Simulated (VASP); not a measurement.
Here is a VASP 6.6.1 calculation.

INCAR

```
SYSTEM = LiBr
  ALGO = Fast
  EDIFF = 1E-6
  ENCUT = 520
  GGA = PE
  ISIF = 2
  ISMEAR = 0
  IVDW = 12
  LASPH = .TRUE.
  LCHARG = .FALSE.
  LREAL = .FALSE.
  LWAVE = .FALSE.
  NBANDS = 18
  NELM = 100
  PREC = Accurate
  SIGMA = 0.02
```

The input KPOINTS:

```
k-points
0
G
  6 6 4
  0 0 0
```

The input POSCAR:

```
LiBr
1.0
    4.0926556481      0.0000000000      0.0000000000
   -2.0463278241      3.5443437602      0.0000000000
    0.0000000000      0.0000000000      6.5948596682
Li Br
2 2
Direct
    0.6666666667      0.3333333333      0.8770172325
    0.3333333333      0.6666666667      0.3770172325
    0.6666666667      0.3333333333      0.4979807525
    0.3333333333      0.6666666667      0.9979807525
```

Potentials or basis: VASP PAW PBE potentials, release 64 (Li_sv, Br).

Run with:

```bash
$ cat potpaw_PBE.64/Li_sv/POTCAR potpaw_PBE.64/Br/POTCAR > POTCAR
$ mpirun -np 1 vasp_std > vasp.out
```

**Question.** What does it give for the dispersion energy per atom?

**Answer.** -0.204 eV.

**Question.** Estimate the band gap on the k mesh.

**Answer.** 5.10 eV, direct.

 A k mesh can miss the band edges.

The PBE+D3(BJ) single point behind this (4 atoms in its input) took 1.8 min (wall time) on one MPI rank of AMD EPYC 7571. The host was shared, so the time is rough.
